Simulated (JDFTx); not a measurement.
Crystal: Cs.

```xyz
1
Lattice="0.0000 3.9483 3.9483 3.9483 0.0000 3.9483 3.9483 3.9483 0.0000" Properties=species:S:1:pos:R:3 pbc="T T T"
Cs    0.0000    0.0000    0.0000
```

This isn't the form of Cs at room conditions, which is bcc.

* Program: JDFTx 1.7.0 (patched build)
* Task: single point
* Functional: PBE
* Potentials or basis: PseudoDojo-SR-PBE-0.5-standard
* Cutoff: 680 eV
* Density cutoff: 2721 eV
* k mesh: 6 × 6 × 6
* Occupations: fermi-dirac, width 0.05 eV
* Spin: no spin polarisation

On this cell: pressure -0.1 GPa; band gap on the k mesh none (metal or under the smearing width).

The same run follows on a disturbed copy (cell strained at random at fixed volume):

```
CELL_PARAMETERS angstrom
-0.08302 3.90916 3.94833
3.89277 -0.06126 3.92656
3.90271 3.89733 -0.07120
ATOMIC_POSITIONS crystal
Cs 0.00376 0.01010 0.99593
```

Task: What changes?

Result: The energy (extrapolated to zero smearing) moves by +0.4 meV/atom; pressure -0.1 GPa; band gap on the k mesh none (metal or under the smearing width).

Caveats: the empty levels aren't tightly converged.

Run times: of two timed runs behind this (PBE single point), the shorter took 43 s of wall time and the longer 5.1 min, on one thread of Arm Neoverse V1. Launch command: `jdftx -c 1 -i Cs.in -o Cs.out`. The hosts were shared with other jobs, which can slow a run.
